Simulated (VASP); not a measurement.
# LaH3 (Fm-3m) in VASP: equation of state, part 2 of 2

VASP 6.6.1. Earlier steps stand in the parts before.

## 3. Equation of state, PBE, 10.39 Å³/atom (volume scaled by 0.96)

The input, INCAR:

```
SYSTEM = LaH3
PREC = Accurate
ENCUT = 520
EDIFF = 1E-7
ISMEAR = -1
SIGMA = 0.05
LREAL = .False.
LASPH = .True.
NELM = 100
ALGO = Normal
ISIF = 2
LWAVE = .False.
LCHARG = .False.
GGA = PE
NBANDS = 15
```

The input, KPOINTS:

```
regular mesh
0
Gamma
  8 8 8
  0 0 0
```

The input, POSCAR:

```
LaH3
1.0
    0.0000000000      2.7488197058      2.7488197058
    2.7488197058      0.0000000000      2.7488197058
    2.7488197058      2.7488197058      0.0000000000
La H
1 3
Direct
    0.0000000000      0.0000000000      0.0000000000
    0.2500000000      0.2500000000      0.2500000000
    0.7500000000      0.7500000000      0.7500000000
    0.5000000000      0.5000000000      0.5000000000
```

Potentials or basis: VASP PAW PBE potentials, release 64 (La, H).

Command:

```bash
cat potpaw_PBE.64/La/POTCAR potpaw_PBE.64/H/POTCAR > POTCAR
mpirun -np 1 vasp_std > vasp.out
```

Run time: 48 s. Hardware: 1 thread of AMD EPYC 7R43 (Zen 3), shared host; peak memory 0.15 GiB.

The run converged. Its results:

- Free energy: -17.3233 eV
- Pressure: 3.0 GPa
- Band gap on the k mesh: none (metal or under the smearing width)

## 4. Equation of state, PBE, 10.60 Å³/atom (volume scaled by 0.98)

The input, INCAR:

```
SYSTEM = LaH3
ALGO = Normal
EDIFF = 1E-7
ENCUT = 520
GGA = PE
ISIF = 2
ISMEAR = -1
LASPH = .True.
LCHARG = .False.
LREAL = .False.
LWAVE = .False.
NBANDS = 15
NELM = 60
PREC = Accurate
SIGMA = 0.05
```

The input, KPOINTS:

```
k-points
0
Gamma
  8 8 8
  0 0 0
```

The input, POSCAR:

```
LaH3
1.0
    0.0000000000      2.7677776821      2.7677776821
    2.7677776821      0.0000000000      2.7677776821
    2.7677776821      2.7677776821      0.0000000000
La H
1 3
Direct
    0.0000000000      0.0000000000      0.0000000000
    0.2500000000      0.2500000000      0.2500000000
    0.7500000000      0.7500000000      0.7500000000
    0.5000000000      0.5000000000      0.5000000000
```

Command:

```bash
cat potpaw_PBE.64/La/POTCAR potpaw_PBE.64/H/POTCAR > POTCAR
mpirun -np 1 vasp_std > vasp.out
```

Wall time 45 s (1 thread of AMD EPYC 7R43 (Zen 3), shared host); peak memory 0.16 GiB.

The run converged. Its results:

```
Free energy            : -17.3354 eV
Pressure               : 1.2 GPa
Band gap on the k mesh : none (metal or under the smearing width)
```

## 5. Equation of state, PBE, 11.03 Å³/atom (volume scaled by 1.02)

The input, INCAR:

```
SYSTEM = LaH3
PREC = Accurate ; ENCUT = 520
EDIFF = 1E-7 ; ISMEAR = -1
SIGMA = 0.05 ; LREAL = .FALSE.
LASPH = .TRUE. ; NELM = 100
ALGO = Normal ; ISIF = 2
LWAVE = .FALSE. ; LCHARG = .FALSE.
GGA = PE ; NBANDS = 15
```

The input, KPOINTS:

```
regular mesh
0
G
  8 8 8
  0 0 0
```

The input, POSCAR:

```
LaH3
1.0
    0.0000000000      2.8049334941      2.8049334941
    2.8049334941      0.0000000000      2.8049334941
    2.8049334941      2.8049334941      0.0000000000
La H
1 3
Direct
    0.0000000000      0.0000000000      0.0000000000
    0.2500000000      0.2500000000      0.2500000000
    0.7500000000      0.7500000000      0.7500000000
    0.5000000000      0.5000000000      0.5000000000
```

Command:

```bash
cat potpaw_PBE.64/La/POTCAR potpaw_PBE.64/H/POTCAR > POTCAR
mpirun -np 1 vasp_std > vasp.out
```

It took 50 s on 1 thread of AMD EPYC 7R43 (Zen 3), shared host; peak memory 0.15 GiB.

It converged, with:

```yaml
Free_energy: -17.3326 eV
Pressure: -1.9 GPa
Band_gap_on_the_k_mesh: none (metal or under the smearing width)
```

## 6. Equation of state, PBE, 11.25 Å³/atom (volume scaled by 1.04)

The input, INCAR:

```
SYSTEM = LaH3
PREC     = Accurate       ! precision mode
ENCUT    = 520            ! plane-wave cutoff, eV
EDIFF    = 1E-7           ! SCF threshold, eV
ISMEAR   = -1             ! smearing method
SIGMA    = 0.05           ! smearing width, eV
LREAL    = .False.        ! projectors in reciprocal space
LASPH    = .True.         ! aspherical terms in the spheres
NELM     = 100            ! most SCF steps
ALGO     = Normal         ! electronic algorithm
ISIF     = 2              ! what is computed and relaxed
LWAVE    = .False.        ! write WAVECAR
LCHARG   = .False.        ! write CHGCAR
GGA      = PE             ! functional
NBANDS   = 15             ! bands
```

The input, KPOINTS:

```
regular mesh
0
Gamma
  8 8 8
  0 0 0
```

The input, POSCAR:

```
LaH3
1.0
    0.0000000000      2.8231478583      2.8231478583
    2.8231478583      0.0000000000      2.8231478583
    2.8231478583      2.8231478583      0.0000000000
La H
1 3
Direct
    0.0000000000      0.0000000000      0.0000000000
    0.2500000000      0.2500000000      0.2500000000
    0.7500000000      0.7500000000      0.7500000000
    0.5000000000      0.5000000000      0.5000000000
```

Potentials or basis: VASP PAW PBE potentials, release 64 (La, H).

Command:

```bash
cat potpaw_PBE.64/La/POTCAR potpaw_PBE.64/H/POTCAR > POTCAR
mpirun -np 1 vasp_std > vasp.out
```

OUTCAR:

```text
SYSTEM = LaH3
   PREC = Accurate
   ENCUT = 520
   EDIFF = 1E-7
   ISMEAR = -1
   LREAL = .False.
   LASPH = .True.
   NELM = 100
   ISIF = 2
   GGA = PE

 Found     29 irreducible k-points:

 Following reciprocal coordinates:
            Coordinates               Weight
  0.000000  0.000000  0.000000      1.000000
  0.125000  0.000000  0.000000      8.000000
  0.250000  0.000000  0.000000      8.000000
  0.375000  0.000000  0.000000      8.000000
  0.500000  0.000000  0.000000      4.000000
  0.125000  0.125000  0.000000      6.000000
   k-points           NKPTS =     29   k-points in BZ     NKDIM =     29   number of bands    NBANDS=     15
   number of dos      NEDOS =    301   number of ions     NIONS =      4
   total plane-waves  NPLWV =  27000
   dimension x,y,z NGX =    30 NGY =   30 NGZ =   30
   dimension x,y,z NGXF=    60 NGYF=   60 NGZF=   60
   ions per type =               1   3
   NGX,Y,Z   is equivalent  to a cutoff of  12.49, 12.49, 12.49 a.u.
   NGXF,Y,Z  is equivalent  to a cutoff of  24.98, 24.98, 24.98 a.u.
 SYSTEM =  LaH3
   PREC   = accura    normal or accurate (medium, high low for compatibility)
   ISTART =      0    job   : 0-new  1-cont  2-samecut
   ICHARG =      2    charge: 1-file 2-atom 10-const
   ISPIN  =      1    spin polarized calculation?
[... 75 lines left out ...]
     13       8.4998      0.00000
     14       9.0287      0.00000
[... 77 lines left out ...]
      2      -9.5756      2.00000
      3      -9.4503      2.00000
      4      -9.4503      2.00000
      5      -0.0545      2.00000
      6       3.7937      2.00000
      7       6.7038      2.00000
      8       7.9083      0.00036
      9       7.9083      0.00036
     10       8.2593      0.00000
     11       8.5757      0.00000
     12       8.5757      0.00000
     13       8.9340      0.00000
     14       9.0288      0.00000
     15       9.1250      0.00000

 [... further k-points ...]

------------------------ aborting loop because EDIFF is reached ----------------------------------------

  FORCE on cell =-STRESS in cart. coord.  units (eV):
  Direction    XX          YY          ZZ          XY          YZ          ZX
  --------------------------------------------------------------------------------------
  -------------------------------------------------------------------------------------
  Total       -0.9105279     -0.9105279     -0.9105279      0.0000000      0.0000000     -0.0000000
  in kB      -32.4170112    -32.4170112    -32.4170112      0.0000000      0.0000000     -0.0000000
  external PRESSURE =     -32.4170112 kB  Pullay stress =       0.0000000 kB

 VOLUME and BASIS-vectors are now :
 -----------------------------------------------------------------------------
  energy-cutoff  :      520.00
  volume of cell :       45.00
      direct lattice vectors                 reciprocal lattice vectors
     0.000000000  2.823147858  2.823147858    -0.177107266  0.177107266  0.177107266
     2.823147858  0.000000000  2.823147858     0.177107266 -0.177107266  0.177107266
     2.823147858  2.823147858  0.000000000     0.177107266  0.177107266 -0.177107266

 POSITION                                       TOTAL-FORCE (eV/Angst)
 -----------------------------------------------------------------------------------
      0.00000      0.00000      0.00000         0.000000      0.000000      0.000000
      1.41157      1.41157      1.41157        -0.000000     -0.000000     -0.000000
      4.23472      4.23472      4.23472         0.000000      0.000000     -0.000000
      2.82315      2.82315      2.82315         0.000000      0.000000      0.000000
 -----------------------------------------------------------------------------------
    total drift:                                0.000000     -0.000000     -0.000000

  FREE ENERGIE OF THE ION-ELECTRON SYSTEM (eV)
  ---------------------------------------------------
  free  energy   TOTEN  =       -17.3193332016 eV

  energy  without entropy=      -17.3184959973  energy(sigma->0) =      -17.31891460
```

stdout:

```text
POSCAR found type information on POSCAR LaH
 POSCAR found :  2 types and       4 ions
 scaLAPACK will be used
 LDA part: xc-table for (Slater+PW92), standard interpolation
 POSCAR, INCAR and KPOINTS ok, starting setup
 FFT: planning ... GRIDC
 FFT: planning ... GRID_SOFT
 FFT: planning ... GRID
 WAVECAR not read
 entering main loop
```

Wall time 54 s (1 thread of AMD EPYC 7R43 (Zen 3), shared host); peak memory 0.15 GiB.

Results:

| Quantity | Value |
| --- | --- |
| Free energy | -17.3193 eV |
| Pressure | -3.2 GPa |
| Band gap on the k mesh | none (metal or under the smearing width) |

## 7. Equation of state, PBE, 11.47 Å³/atom (volume scaled by 1.06)

The input, INCAR:

```
PREC = Accurate
ENCUT = 520
EDIFF = 1E-7
ISMEAR = -1
SIGMA = 0.05
LREAL = False
LASPH = True
NELM = 100
ALGO = Normal
ISIF = 2
LWAVE = False
LCHARG = False
GGA = PE
NBANDS = 15
```

The input, KPOINTS:

```
Automatic mesh
0
Gamma
  8 8 8
```

The input, POSCAR:

```
LaH3
1.0
    0.0000000000      2.8411301766      2.8411301766
    2.8411301766      0.0000000000      2.8411301766
    2.8411301766      2.8411301766      0.0000000000
La H
1 3
Direct
    0.0000000000      0.0000000000      0.0000000000
    0.2500000000      0.2500000000      0.2500000000
    0.7500000000      0.7500000000      0.7500000000
    0.5000000000      0.5000000000      0.5000000000
```

Command:

```bash
cat potpaw_PBE.64/La/POTCAR potpaw_PBE.64/H/POTCAR > POTCAR
mpirun -np 1 vasp_std > vasp.out
```

Wall time 56 s (1 thread of AMD EPYC 7R43 (Zen 3), shared host); peak memory 0.15 GiB.

It converged, with:

| Property | Result |
| --- | --- |
| Free energy | -17.2992 eV |
| Pressure | -4.5 GPa |
| Band gap on the k mesh | none (metal or under the smearing width) |

## 8. Equation of state, PBE

Potentials or basis: VASP PAW PBE potentials, release 64 (La, H).

This step only gathers the single runs of the series.

What came out:

| Quantity | Value |
| --- | --- |
| Equilibrium volume | 10.78 Å³/atom |
| Bulk modulus | 79 GPa |
| Pressure derivative of the bulk modulus | 3.9 |

Energy against volume, from the lowest point:
```tsv
volume (Å³/atom)	energy (meV/atom)
10.169	9.29
10.385	3.72
10.601	0.69
10.818	0.00
11.034	1.40
11.250	4.71
11.467	9.74
```

Spin-orbit coupling is left out, which matters for the levels of La.
